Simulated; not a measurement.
A 4-atom cell of TlBiSe2 (R-3m) from a materials database, relaxed with r2SCAN+rVV10, was run under altered settings. All numbers are computed, without spin polarisation but where a row says otherwise.

```
CELL_PARAMETERS angstrom
2.12553 1.22718 7.51847
-2.12553 1.22718 7.51847
0.00000 -2.45435 7.51847
ATOMIC_POSITIONS crystal
Tl 0.50000 0.50000 0.50000
Bi 0.00000 0.00000 0.00000
Se 0.73979 0.73979 0.73979
Se 0.26021 0.26021 0.26021
```

The base run's other keys:
```yaml
kpoints:
  mp_grid: { grid: [4, 4, 4] }
hamiltonian:
  xc: hse06
scf:
  occupations: { method: fermi_dirac, width: 0.02 }
  n_extra_bands: 5
```

It takes 19 iterations with 2299 plane waves at 420 eV and 13 k points, and leaves a mean stress of +0.59 GPa. The gap over this mesh is 0.463 eV. It ran on 4 threads of Intel(R) Xeon(R) Processor @ 2.50GHz (Skylake/Cascade Lake), on a shared host.

Outcomes, with energy and stress as changes against the base:
```
                                  setting    outcome  ΔF (meV/atom)  Δ mean stress (GPa)  gap on the mesh (eV)  iterations  wall time
 PBE hybrid, exx coeff 0.3, omega 0.1 1/Å  converged              –                 -0.3                 0.783          24    2.2 min
   PBE hybrid, exx coeff 0.05, unscreened  converged              –                 +1.0                 0.281          17       94 s
PBE hybrid, exx coeff 0.35, omega 0.3 1/Å  converged              –                 -0.3                 0.474          22      120 s
```
A dash marks a value that wasn't obtained or can't be compared. Stress is positive in compression. The base took 2 min.

- PBE hybrid, exx coeff 0.3, omega 0.1 1/Å. That is 30 % exact exchange, screened with ω = 0.1 1/Å, against HSE06's 25 % screened at 0.208 1/Å. The mean stress moves by -0.3 GPa and the gap on the mesh by +0.319 eV (to 0.783). Totals of different functionals aren't comparable. The program warns that on this mesh the truncation of the exchange isn't bounded, so part of the change can be an error of the mesh.
- PBE hybrid, exx coeff 0.05, unscreened. That is 5 % exact exchange, at all ranges, against HSE06's 25 % screened at 0.208 1/Å. The mean stress moves by +1.0 GPa and the gap on the mesh by -0.182 eV (to 0.281). Totals of different functionals aren't comparable.
- PBE hybrid, exx coeff 0.35, omega 0.3 1/Å. That is 35 % exact exchange, screened with ω = 0.3 1/Å, against HSE06's 25 % screened at 0.208 1/Å. The mean stress moves by -0.3 GPa and the gap on the mesh by +0.011 eV (to 0.474). Totals of different functionals aren't comparable.

Spin-orbit coupling is left out; in compounds of Pb, Bi, Tl or Hg it can lower a gap by up to about 1 eV, split its edges or invert the bands.

The stress of a hybrid is loosely converged in these runs.
